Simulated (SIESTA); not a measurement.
CuO (Tenorite):

```
CELL_PARAMETERS angstrom
2.34185 -1.71130 0.00000
2.34185 1.71130 0.00000
-0.85003 0.00000 5.05787
ATOMIC_POSITIONS crystal
Cu 0.50000 0.00000 0.50000
Cu 0.00000 0.50000 0.00000
O 0.41840 0.58160 0.75000
O 0.58160 0.41840 0.25000
```

Base run:

```yaml
Program: SIESTA 5.4.2
Functional: PBE
Potentials_or_basis: PseudoDojo 0.4 standard (PBE files)
Basis: DZP (energy shift 0.003 Ry; two zetas on semicore shells)
Grid_cutoff: 800 Ry
Energy_shift: 0.003 Ry
k_mesh: 10 × 10 × 5
Occupations: fermi-dirac, width 0.05 eV
Spin: no spin polarisation
```

Its results: band gap on the k mesh none (metal or under the smearing width); pressure 7.0 GPa; largest force 0.096 eV/Å.

Problem. The run is repeated on the same cell with these changes: basis from DZP (energy shift 0.003 Ry; two zetas on semicore shells) to TZP (energy shift 0.01 Ry); energy shift from 0.003 Ry to 0.01 Ry. What comes out?

Solution. Band gap on the k mesh none (metal or under the smearing width); pressure 3.7 GPa; largest force 0.120 eV/Å.

Caveats: the basis of atomic orbitals isn't converged, which shifts pressures, moduli and gaps; the run has no spin polarisation; semilocal functionals often make such compounds metallic where correlation or magnetic order opens a gap, which also shifts bond lengths; short orbitals over semicore shells can move pressures by several GPa (some runs); semicore shells carry a single zeta, which can move pressures by several GPa and volumes by a few percent (some runs).

Wall times with 4 atoms in the input: PBE band structure, 39 s; PBE single point, 49 s. They ran on one thread of Intel Xeon 6975P-C (Granite Rapids). Launch command of the longer: `siesta < CuO.fdf > CuO.out 2>&1`. The times give a sense of scale, and aren't a controlled comparison. The hosts were shared with other jobs.
